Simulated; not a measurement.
A 6-atom cell of Rb2O (Fm-3m) from a materials database, relaxed with r2SCAN, was run under altered settings. All numbers are computed, without spin polarisation but where a row says otherwise.

```
CELL_PARAMETERS angstrom
4.77082 0.00000 -0.08076
0.00000 4.77204 0.00000
-4.65652 0.00000 6.82810
ATOMIC_POSITIONS crystal
Rb 0.75000 0.00000 0.25000
Rb 0.25000 0.00000 0.75000
Rb 0.75000 0.50000 0.75000
Rb 0.25000 0.50000 0.25000
O 0.50000 0.50000 0.00000
O 0.50000 0.00000 0.50000
```

The base run's other keys:
```yaml
kpoints:
  mp_grid: { grid: [4, 4, 4] }
hamiltonian:
  xc: hse06
scf:
  occupations: { method: fixed }
  n_extra_bands: 5
```

It takes 14 iterations with 2983 plane waves at 420 eV and 30 k points, and leaves a mean stress of +0.31 GPa. The gap over this mesh is 2.683 eV. It ran on 4 threads of Arm Neoverse V2 (shared host).

Outcomes, with energy and stress as changes against the base:
```csv
setting,outcome,ΔF (meV/atom),Δ mean stress (GPa),gap on the mesh (eV),iterations,wall time
"PBE hybrid, exx coeff 0.2, omega 0.5 1/Å",converged,–,+0.3,2.001,14,48 s
"PBE hybrid, exx coeff -0.2, unscreened",refused,–,–,–,–,0.03 s
scf.mixing.preconditioner: none,converged,0.0,0.0,2.683,14,47 s
```
A dash marks a value that wasn't obtained or can't be compared. Stress is positive in compression. The base took 49 s.

- PBE hybrid, exx coeff 0.2, omega 0.5 1/Å. That is 20 % exact exchange, screened with ω = 0.5 1/Å, against HSE06's 25 % screened at 0.208 1/Å. The mean stress moves by +0.3 GPa and the gap on the mesh by -0.682 eV (to 2.001). Totals of different functionals aren't comparable.
- PBE hybrid, exx coeff -0.2, unscreened. The program doesn't start. Error: invalid value for `hamiltonian.xc.exx.coeff`: must be finite and in (0, 1]; got -0.2

Within 1 meV an atom, 0.1 GPa and 0.005 eV of the base stay: scf.mixing.preconditioner: none.

The runs are scalar-relativistic, without spin-orbit coupling.

The program warns that its thresholds are loose for a hybrid's stress.

The meshes of the hybrids are coarse, so their gaps aren't converged to the digits shown.
